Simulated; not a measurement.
**¹⁷O NMR of the central transition in LiAlPHO5**

Cell: a computed structure from the Materials Project (it need not be an observed phase), atoms as given.

```yaml
crystal:
  lattice:
    - [5.09262, 0.00000, 0.00000]
    - [-0.72450, 5.21156, 0.00000]
    - [-2.34152, -2.39490, 6.27507]
  atoms:
    - { symbol: Li, position: [0.74995, 0.39397, 0.31320] }
    - { symbol: Li, position: [0.25005, 0.60603, 0.68680] }
    - { symbol: Al, position: [0.00000, 0.00000, 0.00000] }
    - { symbol: Al, position: [0.00000, 0.00000, 0.50000] }
    - { symbol: H, position: [0.33785, 0.07085, 0.84747] }
    - { symbol: H, position: [0.66215, 0.92915, 0.15253] }
    - { symbol: P, position: [0.32716, 0.64314, 0.26525] }
    - { symbol: P, position: [0.67284, 0.35686, 0.73475] }
    - { symbol: O, position: [0.69747, 0.66566, 0.84146] }
    - { symbol: O, position: [0.30253, 0.33434, 0.15854] }
    - { symbol: O, position: [0.35511, 0.24023, 0.57737] }
    - { symbol: O, position: [0.64489, 0.75977, 0.42263] }
    - { symbol: O, position: [0.87457, 0.32357, 0.61013] }
    - { symbol: O, position: [0.12543, 0.67643, 0.38987] }
    - { symbol: O, position: [0.26392, 0.79252, 0.10376] }
    - { symbol: O, position: [0.73608, 0.20748, 0.89624] }
    - { symbol: O, position: [0.13604, 0.95771, 0.77436] }
    - { symbol: O, position: [0.86396, 0.04229, 0.22564] }
```

Sites (sets of like atoms) are named by element and the number of their first atom in this list.

Method: Kohn–Sham DFT, r2SCAN, plane waves and PAW, scalar-relativistic, 500 eV cutoff, Γ-centred 5×5×4 k-points, Fermi–Dirac smearing 0.02 eV.

¹⁷O has I = 5/2 and Q = -25.58 mb (Pyykkö 2018); at 35.2 T its Larmor frequency is ν₀ = 203.3 MHz. Only the quadrupole interaction is simulated: positions count from each site's isotropic chemical shift, and J coupling is left out, as are shift anisotropy and dipolar coupling, which fast spinning averages.

(1) Give C_Q, η, the quadrupolar product P_Q = |C_Q|(1 + η²/3)^½, the second-order isotropic shift and the breadth of the pattern (fast magic-angle spinning) for each O site.

## Answers

(1) 

```
site                                                             first shell  C_Q (MHz)     η  P_Q (MHz)  δ_QIS (ppm)  breadth (kHz)
  O9                           1 P at 1.55 Å, 1 Al at 1.93 Å, 1 Li at 2.11 Å      -6.33  0.34       6.45        -6.05           2.83
 O11      1 P at 1.54 Å, 1 Al at 1.87 Å, 1 Li at 2.07 Å; also 1 Li at 3.34 Å      -6.50  0.04       6.50        -6.14           2.70
 O13                      1 P at 1.56 Å, 1 Al at 1.94 Å, 2 Li at 2.06–2.15 Å      -6.03  0.23       6.08        -5.37           2.48
 O15  1 P at 1.55 Å, 1 Al at 1.94 Å; also 1 H at 1.93 Å, 2 Li at 2.82–3.33 Å      -6.21  0.26       6.28        -5.73           2.66
 O17                      1 H at 0.99 Å, 2 Al at 1.92–1.93 Å, 1 Li at 2.00 Å      -6.64  0.74       7.22        -7.56           3.51
```

δ_QIS = −(ν_Q²/30ν₀²)[I(I+1) − 3/4](1 + η²/3) × 10⁶ ppm with ν_Q = 3|C_Q|/[2I(2I−1)]; it falls as 1/B₀² in ppm, and the breadth as 1/B₀ in kHz.

At O9, O11 and O13 V_zz points along its shortest bond, to P (within 7°) in each case. At O15 V_zz points along the shorter of its two bonds, to P (within 7°). At O17 V_zz points along its shortest bond, to H (within 4°).

At this cell the r2SCAN pressure is -6 GPa, so with r2SCAN the cell would shrink if it were relaxed. The entry's cell may itself be off. The largest force is 0.7 eV/Å, so the atoms aren't at the calculated equilibrium and relaxing them would move these values.

Hardware: 1 thread of Intel Xeon Platinum 8375C CPU @ 2.90GHz (Ice Lake) (x86_64; 48 cores open to the job, memory cap 2.5 GiB, no GPU), a shared host with a load of 0.6 a core. Wall time 72 s, CPU time 72 s, peak memory 1.1 GiB.
